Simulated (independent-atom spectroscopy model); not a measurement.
Simulated microprobe data: single-scattering Monte Carlo (8000 tracks, Dirac elastic cross sections, Joy-Luo stopping), k-ratios against notional pure-element standards, absorption on the way out, no fluorescence or Coster-Kronig feeding. H to Be give no line.

Q: At 20 keV and take-off angle 52.5° a compound of density 4.637 g/cm³ gives the k-ratios Na Kα 0.0609, V Kα 0.217, Se Lα 0.530. It holds only these elements. What is its simplest formula?

A: The composition follows by iterating the matrix correction: NaVSe₂, with mass fractions Na 9.9 %, V 22.0 %, Se 68.1 %. The matrix corrections, mass fraction over k-ratio, are Na 1.63, V 1.01, Se 1.29; the escaping fractions of the generated X-rays are Na 0.42, V 0.93, Se 0.56.

Run: 1.0 s of CPU time on 1 thread of Intel(R) Xeon(R) Processor @ 2.60GHz (shared host), peak memory 0.87 GiB. The time includes the standards where they had not yet been cached.
